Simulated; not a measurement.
## HgS under changes of volume

One of the cells (25.047 Å³/atom); the others are scaled copies at fixed shape and fractional positions:

```
Hg S
1.0
     0.00000    2.92585    2.92585
     2.92585    0.00000    2.92585
     2.92585    2.92585    0.00000
Hg S
1 1
Direct
  0.00000 0.00000 0.00000
  0.75000 0.75000 0.75000
```

Measurements of this composition are mostly on another form, of space group No. 152.

* Program: an electronic-structure code
* Functional: PBE
* Potentials or basis: built-in PAW
* Cutoff: 420 eV (not typed: the program's choice for these potentials)
* k mesh: 8 × 8 × 8
* Occupations: fermi-dirac, width 0.05 eV
* Spin: no spin polarisation

```csv
volume (Å³/atom),energy over the lowest point (meV/atom),pressure (GPa)
23.544,84.22,9.3
24.045,58.21,7.4
24.546,?,?
25.047,22.12,4.3
25.548,10.93,2.9
26.049,3.71,1.7
26.550,0.00,0.7
```

Task: What does the run at 24.546 Å³/atom give?

Result: Energy over the lowest point 37.70 meV/atom; pressure 5.7 GPa.

Worked out: A Birch-Murnaghan fit of order 3 (a polynomial in V^(-2/3)) to the other rows has its minimum at 26.89 Å³/atom, just outside them, with B0 = V·E''(V) = 50 GPa and B' = 4.9. It gives 37.70 meV/atom at 24.546 Å³/atom, against the run's 37.70, and -dE/dV = 5.7 GPa, against 5.7.

Energies are extrapolated to zero smearing.

Cost: 7 timed runs behind this (PBE single point; inputs of 2 atoms) took 1.2 to 1.8 s of wall time each (median 1.7 s), on one thread of Intel Xeon at 2.3 GHz. Launch command: `dft run input.yaml --threads 1 --pin off --max-ram 3584MiB --backend cpu --events-out ev --progress --plain --runs-dir out`. The hosts were shared, so the times are rough. The program was a development build.
